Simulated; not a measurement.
## TmCu: single point with PBE

The system is TmCu.

```
CELL_PARAMETERS angstrom
3.38449 0.00000 0.00000
0.00000 3.38449 0.00000
0.00000 0.00000 3.38449
ATOMIC_POSITIONS crystal
Tm 0.50000 0.50000 0.50000
Cu 0.00000 0.00000 0.00000
```

The cell comes from a database or a generator and needn't be the stable form of this composition.

```json
{
  "Program": "unnamed code",
  "Task": "single point",
  "Functional": "PBE",
  "Potentials or basis": "built-in PAW",
  "Cutoff": "420 eV (not typed: the program's choice for these potentials)",
  "k mesh": "7 × 7 × 7",
  "Occupations": "fermi-dirac, width 0.05 eV",
  "Spin": "collinear spin, ferromagnetic start",
  "Starting moments": "[2.4615384615, 0.7384615385] μB",
  "Fixed moment": "3.2 μB"
}
```

```
Pressure        : 6.7 GPa
Net moment      : 3.20 μB per cell
Absolute moment : 3.20 μB per cell
Site moments    : Tm +2.06; Cu +0.40 μB
```

Run time: 2.6 s on 2 threads of Intel(R) Xeon(R) Platinum 8488C (Sapphire Rapids), on a shared host, peak memory 0.39 GiB.

Caveat: the magnetic or orbital state may not be the lowest; the total moment is fixed, so each spin has its own Fermi level; the thresholds are loose for stress. The state reached can hang on the start; a lower one may exist.
